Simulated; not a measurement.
# Sb (I4/mmm): further runs

The runs below take Sb through band structure, single point, equation of state, with r2SCAN, PBEsol.

All numbers are computed with an electronic-structure code; they aren't measurements. Logs are shortened: lines on timing, memory, paths and dates and some standing lists are left out, and cuts for length are marked.

## Step 1: The crystal as given

Symmetry: I4/mmm, No. 139, tetragonal system. The conventional cell has a = 3.153 Å, b = 3.153 Å, c = 5.424 Å, α = 90.00°, β = 90.00°, γ = 90.00°. Sb (site symmetry 4/mmm) is surrounded by 12 Sb at 3.15 to 3.51 Å.

This isn't the form of Sb at room conditions, which is rhombohedral.

## Step 2: Band structure, r2SCAN

input.yaml reads:

```yaml
crystal:
  lattice:
    - [-1.5765401831, 1.5765401831, 2.7119384313]
    - [1.5765401831, -1.5765401831, 2.7119384313]
    - [1.5765401831, 1.5765401831, -2.7119384313]
  atoms:
    - { symbol: Sb, position: [0.0, 0.0, 0.0] }
hamiltonian:
  xc: r2scan
  pseudopotentials: { kind: paw }
kpoints:
  mp_grid: { grid: [12, 12, 12] }
  band_path:
    path:
      - [[0.0, 0.0, 0.0], [0.0, 0.0, 0.5], [-0.1689742169, 0.1689742169, 0.5], [-0.3344871084, 0.3344871084, 0.3344871084], [0.0, 0.0, 0.0], [0.5, 0.5, -0.5], [0.3344871084, 0.6655128916, -0.3344871084], [0.0, 0.5, 0.0], [0.25, 0.25, 0.25], [0.5, 0.5, -0.1689742169], [0.5, 0.5, -0.5]]
      - [[0.0, 0.0, 0.5], [0.25, 0.25, 0.25]]
    npoints: 14
scf:
  occupations: { method: fermi_dirac, width: 0.05 }
  n_extra_bands: 6
output:
  forces: true
  stress: true
  eigenvalues: true
  fatbands: false
  write_density: true
  write_potential: true
  elf: true
  volumetric_format: npy
```

Potentials or basis: built-in PAW.

On the command line:

```bash
$ dft run input.yaml --threads 2 --pin off --max-ram 5632MiB --backend cpu --events-out ev --progress --plain --runs-dir out
```

Log:

```text
Warning: RAYON_NUM_THREADS=2 ignored (pool sized by the plan → 2); use --threads N
scf.n_extra_bands = 6 over 8 filled bands (N_el = 15.0): the run solves 14 bands
Engine: dft, aarch64-unknown-linux-gnu
Pseudopotentials: kind: paw
Pseudopotential: Sb, paw, valence charge 15, recommended cutoff 500 eV (meta_gga), Sb.paw
Functional definition: r2SCAN
  parameter k0 = 0.174
  parameter k1 = 0.065
  parameter a1 = 4.9479
  exchange = r2scan_x(k0 = k0, k1 = k1, a1 = a1)
  correlation = r2scan_c
Crystal: 1 atoms, lattice volume = 26.962 Å³
Basis set: ecut = 500 eV, 689 PW (Γ), exchange–correlation on 108×108×108 points (64 copies of the dense FFT grid, shifted against one another)
Bands: 14, of which v1, the nominal top of the filled ones, is band 8 counted from 1 (7 counted from 0)
Symmetry: 16 space group operations
Space group: I4/mmm (ITA 139), of the structure as read, at distance tolerance 3.0e-5 Å
k-points: 163 of 1728
Non-local potential: Sb, projectors of the file, l = 0: 2, l = 1: 2, l = 2: 2, l = 3: 2
PAW form: soft (Blöchl's): semilocal exchange-correlation on the pseudo side does not see the compensation charge
PAW frozen core: Sb, regenerated for the run's functional (the file was generated under x = pbe(κ = 0.804, μ = 0.2195149727645171), c = pbe(β = 0.06672455060314922))
PAW one-centre angular grid: Sb, 590 points (default); XC on 160 Gauss nodes
Initial density: superposition of atomic densities (neutral atoms: chi_scale 0, normalization atom), corrected by the library's trained network
Initial wavefunctions: pseudopotential atomic-orbital guess
Functional: x = r2scan, c = r2scan; τ floored in thin density (d = 2e-4 eV/Å³)
SCF iter   1: F=—  HF=-6498.685030 eV  |F-HF|=—  |Δ(HF+E_count)|=         —  Δρ=4.66e-3  dr2=2.41e-3  dr2_τ=2.32e-4  ethr=1.77e-3  ⟨swp⟩=5.3  Hψ=13297  notcnv=0  defer=14
preconditioner: auto → Kerker (q_TF=auto, 2.474 Å⁻¹)  [metal: Δε(μ)=0.090 eV  Ē_g=15.897 eV  σ=0.050 eV  W_gap=0.41  n_scr=10 (ndim 8)  ℏωp=16.0 eV  f_vac=0.000  D(μ)=0.66/eV (n_scr^D=0)]
SCF iter   2: F=—  HF=-6498.692485 eV  |F-HF|=—  |Δ(HF+E_count)|=   7.45e-3  Δρ=2.69e-3  dr2=9.51e-4  dr2_τ=1.43e-5  ethr=1.61e-5  ⟨swp⟩=2.2  Hψ=5494  notcnv=0  defer=262
SCF iter   3: F=—  HF=-6498.693017 eV  |F-HF|=—  |Δ(HF+E_count)|=   5.32e-4  Δρ=5.98e-4  dr2=7.40e-5  dr2_τ=5.68e-6  ethr=6.34e-6  ⟨swp⟩=2.0  Hψ=2433  notcnv=0  defer=262
SCF iter   4: F=—  HF=-6498.693049 eV  |F-HF|=—  |Δ(HF+E_count)|=   3.27e-5  Δρ=1.78e-4  dr2=6.59e-6  dr2_τ=5.92e-8  ethr=4.93e-7  ⟨swp⟩=3.0  Hψ=3257  notcnv=0  defer=262
SCF iter   5: F=—  HF=-6498.693056 eV  |F-HF|=—  |Δ(HF+E_count)|=   6.25e-6  Δρ=4.26e-5  dr2=5.77e-7  dr2_τ=2.59e-8  ethr=4.40e-8  ⟨swp⟩=2.0  Hψ=2428  notcnv=0  defer=262
SCF iter   6: F=-6498.693056 eV  HF=-6498.693056 eV  |F-HF|=3.37e-8  |Δ(HF+E_count)|=   7.94e-7  Δρ=1.28e-5  dr2=6.45e-8  dr2_τ=7.33e-10  ethr=6.67e-10  ⟨swp⟩=13.4  Hψ=16287  notcnv=0
SCF 1 converged in 6 iterations: F = -6498.693056 eV  dr2 = 6.45e-8
NSCF: frozen V_eff on 156 k-points
SCF converged after 6 iterations
Free energy (F): -6498.693056 eV
Harris-Foulkes:  -6498.693056 eV  (|F-HF|=3.37e-8)
Internal energy: -6498.687478 eV  (E = F + TS)
E sigma→0 (E₀):  -6498.690267 eV
Entropy (-TS):   -0.005579 eV (-5.579 meV/atom)
Fermi energy:    11.620559 eV
--- Per-component energies (eV) ---
  E_band       = -155.280361
  E_kinetic    = 205.903157
  E_local      = -1439.532535  (includes V_loc(G=0)·N_el)
  E_nonlocal   = 362.320116
  E_hartree    = 658.435381
  E_xc         = -127.215989
  E_vxc        = -102.794628  (∫ρ·V_xc dr)
  E_paw        = -4601.018828  (= ΣΔE_a)
  E_vpaw       = -505.075309  (= ΣTr[D̂ρ^β])
  E_aug_tail   = -0.000001  (compensation charges beyond the density's cutoff)
  E_vtau       = 7.033529  (kinetic-family band-sum trace: ∫τ·v_τ [+ j·A + Jᵃ·Aᵃ] dr)
  E_ewald      = -1558.084815
  E_core_change = 0.506037  (= ΣΔE_core)
  E_smearing   = -0.005579  (= −TS)
  E_closure    = -0.000000  (closes the sum)
  Σ components = -6498.693056   (vs F -6498.693056, Δ=0.00e0)
--- Forces (eV/Å), atoms counted from 1 ---
  atom   1  Sb     0.00000000     0.00000000     0.00000000
  max |Σ_I F_I| component: 0.00e0 eV/Å
--- Stress (GPa, compression-positive) ---
        0.847656       0.000000       0.000000
        0.000000       0.847656       0.000000
       -0.000000      -0.000000       1.924234
  P = ⅓ Tr σ = 1.2065 GPa (12.065 kbar)
--- Band table (eV; the first three rows and the last of 163) ---
  k-point 0: bands = ["-18.6292", "-18.5904", "-18.5484", "-18.5484", "-18.4820", "-1.9774", "16.4764", "17.3524", "17.3524", "21.8471", "22.9165", "23.3908", "23.4931", "23.4931"]
  k-point 1: bands = ["-18.6149", "-18.5850", "-18.5524", "-18.5466", "-18.4871", "-1.7552", "16.0786", "16.2115", "16.5670", "21.0554", "22.6244", "23.3118", "23.4994", "25.7418"]
  k-point 2: bands = ["-18.5755", "-18.5709", "-18.5632", "-18.5414", "-18.5013", "-1.0902", "14.3587", "14.9334", "15.0974", "19.3276", "22.6638", "22.7874", "24.4718", "26.1244"]
  k-point 162: bands = ["-18.6500", "-18.6019", "-18.4921", "-18.4921", "-18.4680", "1.9730", "5.6083", "13.8272", "13.8272", "17.8681", "18.4243", "33.8659", "34.0057", "34.0486"]
```

bands.tsv:

```text
# k_distance	band_0	band_1	band_2	band_3	band_4	band_5	band_6	band_7	band_8	band_9	band_10	band_11	band_12	band_13
# fermi_ev = 11.620559
# lock_threshold_ev = 1e-6
# [0, 0, 0] at k_distance = 0.000000
[... 170 lines left out ...]
9.500168	-30.198447	-30.189778	-30.168975	-30.132363	-30.029304	-6.704339	-3.902773	-2.849505	-0.495124	6.885017	7.797655	10.882813	11.571431	23.480567
9.541541	-30.193657	-30.189020	-30.173801	-30.133112	-30.029304	-6.698488	-3.751034	-3.045280	-0.548762	7.180707	8.273022	10.334287	11.200414	23.675545
9.582914	-30.188736	-30.188540	-30.178745	-30.133587	-30.029304	-6.694841	-3.588542	-3.234611	-0.581367	7.389265	8.765874	9.797804	10.946657	23.838476
9.624286	-30.188375	-30.183745	-30.183745	-30.133751	-30.029304	-6.693601	-3.416084	-3.416084	-0.592319	7.466027	9.274562	9.274562	10.854816	23.979071
```

Wall time 6.3 s (2 threads of Arm Neoverse V1, shared host); peak memory 0.45 GiB.

What came out:

```yaml
Free_energy: -6498.6931 eV
Pressure: 1.2 GPa
Band_gap_on_the_k_mesh: none (metal or under the smearing width)
```

Stress tensor (GPa, compression positive):
```
0.85 0.00 0.00
0.00 0.85 0.00
0.00 0.00 1.92
```

Levels at the corners of the path, in eV from the Fermi level:
| point | band 6 | band 7 | band 8 | band 9 | band 10 | band 11 |
| --- | --- | --- | --- | --- | --- | --- |
| Γ | -13.60 | 4.86 | 5.73 | 5.73 | 10.23 | 11.30 |
| X | -6.79 | -4.73 | -1.19 | 0.61 | 3.92 | 4.66 |
| Y | -7.49 | -3.70 | -2.39 | -1.87 | 7.93 | 9.22 |
| S | -8.73 | -4.27 | -4.16 | 3.89 | 7.95 | 15.67 |
| Γ | -13.60 | 4.86 | 5.73 | 5.73 | 10.23 | 11.30 |
| Z | -9.65 | -6.01 | 2.21 | 2.21 | 6.25 | 6.80 |
| S1 | -8.73 | -4.27 | -4.16 | 3.89 | 7.95 | 15.67 |
| N | -9.50 | -6.14 | 1.81 | 5.67 | 6.65 | 11.24 |
| P | -6.69 | -3.42 | -3.42 | -0.59 | 7.47 | 9.27 |
| Y1 | -7.49 | -3.70 | -2.39 | -1.87 | 7.93 | 9.22 |
| Z | -9.65 | -6.01 | 2.21 | 2.21 | 6.25 | 6.80 |
| X | -6.79 | -4.73 | -1.19 | 0.61 | 3.92 | 4.66 |
| P | -6.69 | -3.42 | -3.42 | -0.59 | 7.47 | 9.27 |

Caveat: spin-orbit coupling is left out, which moves the levels of the heavy elements; the PAW data sets come from PBE, with cores solved anew for the run's functional, which leaves a small shift of forces and pressure.

## Step 3: Single point, r2SCAN, 25.34 Å³/atom (volume scaled by 0.94)

input.yaml reads:

```yaml
crystal:
  lattice:
    - [-1.5443568632, 1.5443568632, 2.656577215]
    - [1.5443568632, -1.5443568632, 2.656577215]
    - [1.5443568632, 1.5443568632, -2.656577215]
  atoms:
    - { symbol: Sb, position: [0.0, 0.0, 0.0] }
hamiltonian:
  xc: r2scan
  pseudopotentials: { kind: paw }
kpoints:
  mp_grid: { grid: [12, 12, 12] }
scf:
  occupations: { method: fermi_dirac, width: 0.05 }
output:
  forces: true
  stress: true
  eigenvalues: true
```

Potentials or basis: built-in PAW.

On the command line:

```bash
$ dft run input.yaml --threads 2 --pin off --max-ram 5632MiB --backend cpu --events-out ev --progress --plain --runs-dir out
```

Log:

```text
Warning: RAYON_NUM_THREADS=2 ignored (pool sized by the plan → 2); use --threads N
[... 9 set-up lines as earlier in the session ...]
Crystal: 1 atoms, lattice volume = 25.344 Å³
Basis set: ecut = 500 eV, 637 PW (Γ), exchange–correlation on 108×108×108 points (64 copies of the dense FFT grid, shifted against one another)
Bands: 12, of which v1, the nominal top of the filled ones, is band 8 counted from 1 (7 counted from 0)
[... 1 set-up line as earlier in the session ...]
Space group: I4/mmm (ITA 139), of the structure as read, at distance tolerance 2.9e-5 Å
k-points: 163 of 1728
[... 7 set-up lines as earlier in the session ...]
SCF iter   1: F=—  HF=-6498.647400 eV  |F-HF|=—  |Δ(HF+E_count)|=         —  Δρ=4.77e-3  dr2=2.32e-3  dr2_τ=3.33e-4  ethr=1.77e-3  ⟨swp⟩=5.4  Hψ=11876  notcnv=0
preconditioner: auto → Kerker (q_TF=auto, 2.500 Å⁻¹)  [metal: Δε(μ)=0.105 eV  Ē_g=13.674 eV  σ=0.050 eV  W_gap=0.39  n_scr=10 (ndim 8)  ℏωp=16.5 eV  f_vac=0.000  D(μ)=0.64/eV (n_scr^D=0)]
SCF iter   2: F=—  HF=-6498.657692 eV  |F-HF|=—  |Δ(HF+E_count)|=   1.03e-2  Δρ=2.68e-3  dr2=8.86e-4  dr2_τ=1.24e-5  ethr=1.54e-5  ⟨swp⟩=2.4  Hψ=5084  notcnv=0  defer=51
SCF iter   3: F=—  HF=-6498.658168 eV  |F-HF|=—  |Δ(HF+E_count)|=   4.76e-4  Δρ=6.74e-4  dr2=7.94e-5  dr2_τ=4.94e-6  ethr=5.91e-6  ⟨swp⟩=2.0  Hψ=2309  notcnv=0  defer=51
SCF iter   4: F=—  HF=-6498.658205 eV  |F-HF|=—  |Δ(HF+E_count)|=   3.73e-5  Δρ=1.63e-4  dr2=4.49e-6  dr2_τ=7.73e-8  ethr=5.29e-7  ⟨swp⟩=2.9  Hψ=3048  notcnv=0  defer=51
SCF iter   5: F=—  HF=-6498.658210 eV  |F-HF|=—  |Δ(HF+E_count)|=   4.65e-6  Δρ=4.47e-5  dr2=5.63e-7  dr2_τ=1.54e-8  ethr=2.99e-8  ⟨swp⟩=2.0  Hψ=2314  notcnv=0  defer=51
SCF iter   6: F=-6498.658210 eV  HF=-6498.658210 eV  |F-HF|=3.60e-8  |Δ(HF+E_count)|=   6.81e-7  Δρ=1.29e-5  dr2=5.87e-8  dr2_τ=4.35e-10  ethr=6.67e-10  ⟨swp⟩=7.4  Hψ=9412  notcnv=0
SCF 1 converged in 6 iterations: F = -6498.658210 eV  dr2 = 5.87e-8
SCF converged after 6 iterations
Free energy (F): -6498.658210 eV
Harris-Foulkes:  -6498.658210 eV  (|F-HF|=3.60e-8)
Internal energy: -6498.652828 eV  (E = F + TS)
E sigma→0 (E₀):  -6498.655519 eV
Entropy (-TS):   -0.005382 eV (-5.382 meV/atom)
Fermi energy:    12.662992 eV
--- Per-component energies (eV) ---
  E_band       = -141.004534
  E_kinetic    = 206.993526
  E_local      = -1389.740555  (includes V_loc(G=0)·N_el)
  E_nonlocal   = 362.564208
  E_hartree    = 640.501960
  E_xc         = -127.737411
  E_vxc        = -103.539917  (∫ρ·V_xc dr)
  E_paw        = -4601.186376  (= ΣΔE_a)
  E_vpaw       = -505.338311  (= ΣTr[D̂ρ^β])
  E_aug_tail   = -0.000001  (compensation charges beyond the density's cutoff)
  E_vtau       = 7.056744  (kinetic-family band-sum trace: ∫τ·v_τ [+ j·A + Jᵃ·Aᵃ] dr)
  E_ewald      = -1590.554216
  E_core_change = 0.506037  (= ΣΔE_core)
  E_smearing   = -0.005382  (= −TS)
  E_closure    = -0.000000  (closes the sum)
  Σ components = -6498.658210   (vs F -6498.658210, Δ=0.00e0)
--- Forces (eV/Å), atoms counted from 1 ---
  atom   1  Sb     0.00000000     0.00000000     0.00000000
  max |Σ_I F_I| component: 1.97e-31 eV/Å
--- Stress (GPa, compression-positive) ---
        5.933862       0.000000       0.000000
        0.000000       5.933862      -0.000000
        0.000000      -0.000000       6.011874
  P = ⅓ Tr σ = 5.9599 GPa (59.599 kbar)
--- Band table (eV; the first three rows and the last of 163) ---
  k-point 0: bands = ["-17.6551", "-17.5962", "-17.5481", "-17.5481", "-17.4728", "-1.4728", "18.0045", "18.8624", "18.8624", "23.1817", "23.9307", "24.8160"]
  k-point 1: bands = ["-17.6377", "-17.5897", "-17.5531", "-17.5457", "-17.4792", "-1.2376", "17.5441", "17.5967", "18.0582", "22.1362", "23.7999", "24.7707"]
  k-point 2: bands = ["-17.5898", "-17.5725", "-17.5667", "-17.5392", "-17.4968", "-0.5329", "15.6041", "16.3861", "16.4272", "20.3688", "23.8963", "24.1042"]
  k-point 162: bands = ["-17.6819", "-17.6125", "-17.4777", "-17.4777", "-17.4553", "2.8774", "6.2103", "14.9856", "14.9856", "18.9591", "19.6781", "35.2744"]
```

Run time: 3.6 s. Hardware: 2 threads of Arm Neoverse V1, shared host; peak memory 0.41 GiB.

Results:

```yaml
Free_energy: -6498.6582 eV
Pressure: 6.0 GPa
Band_gap_on_the_k_mesh: none (metal or under the smearing width)
```

Caveat: the PAW data sets come from PBE, with cores solved anew for the run's functional, which leaves a small shift of forces and pressure.

[end of part 1 of 2]
